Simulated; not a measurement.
## Structure relaxation of Te3Pt2

All numbers below come from DFT PBE, scalar-relativistic, plane waves, PAW. Cutoff 420 eV, Γ-centred k mesh, Gaussian smearing, no spin polarisation in the final step.

The start is a database structure of Te3Pt2, space group C2/m (No. 12).

```
CELL_PARAMETERS angstrom
3.47896 -2.00877 0.00000
3.47896 2.00877 0.00000
-2.33708 0.00000 17.76214
ATOMIC_POSITIONS crystal
Te 0.24368 0.24368 0.73273
Te 0.96256 0.96256 0.89012
Te 0.85767 0.85767 0.57760
Te 0.75632 0.75632 0.26727
Te 0.03744 0.03744 0.10988
Te 0.14233 0.14233 0.42240
Pt 0.55034 0.55034 0.65428
Pt 0.44966 0.44966 0.34572
Pt 0.34770 0.34770 0.04173
Pt 0.65230 0.65230 0.95827
```

Steps on the 12×12×2 mesh (10 atoms). 5 of 9 steps are shown, and the free energy counts from the last. Trial steps that were taken back and renewals of the plane-wave basis can be among the rows.

| step | ΔF (meV/atom) | V (Å³/atom) | P (GPa) | largest force component (eV/Å) |
| --- | --- | --- | --- | --- |
| 1 | 3.9 | 24.83 | 1.95 | 0.256 |
| 2 | 10.5 | 25.74 | -3.27 | 0.420 |
| 3 | 0.3 | 25.19 | -0.16 | 0.044 |
| 6 | 0.0 | 24.98 | 0.01 | 0.004 |
| 9 | 0.0 | 24.99 | 0.00 | 0.001 |

A final relaxation ran on a 12×12×2 mesh. The relaxed crystal, R-3m (No. 166):

```cif
data_structure
_symmetry_space_group_name_H-M 'R-3m:H'
_symmetry_Int_Tables_number 166
_cell_length_a 4.0584
_cell_length_b 4.0584
_cell_length_c 52.5606
_cell_angle_alpha 90.000
_cell_angle_beta 90.000
_cell_angle_gamma 120.000
_cell_volume 749.73
loop_
_atom_site_label
_atom_site_type_symbol
_atom_site_symmetry_multiplicity
_atom_site_Wyckoff_symbol
_atom_site_fract_x
_atom_site_fract_y
_atom_site_fract_z
_atom_site_occupancy
Te1 Te 6 c 0.33333 0.66667 0.91136 1
Te2 Te 6 c 0.00000 0.00000 0.96310 1
Te3 Te 6 c 0.00000 0.00000 0.85905 1
Pt1 Pt 6 c 0.66667 0.33333 0.88490 1
Pt2 Pt 6 c 0.66667 0.33333 0.68071 1
```

* Volume per atom: 24.99 Å³
* Density: 10.27 g/cm³
* Energy over the elements: -0.38 eV/atom
* Gap on the 12×12×2 mesh: 0 eV (a metal)

The zero of energy is the elements' standard structures at the same level; no fitted shifts are applied.

The final run used a 12×12×2 mesh on its 10-atom cell and 0.10 eV smearing. The k mesh leaves about 4 meV/atom of noise in metals. Spin–orbit coupling is left out.

Symmetry constrained the relaxation, so the result can be a saddle point.

Cost: 2 runs of about 37 core-minutes in all, on Arm Neoverse N1 (shared hosts).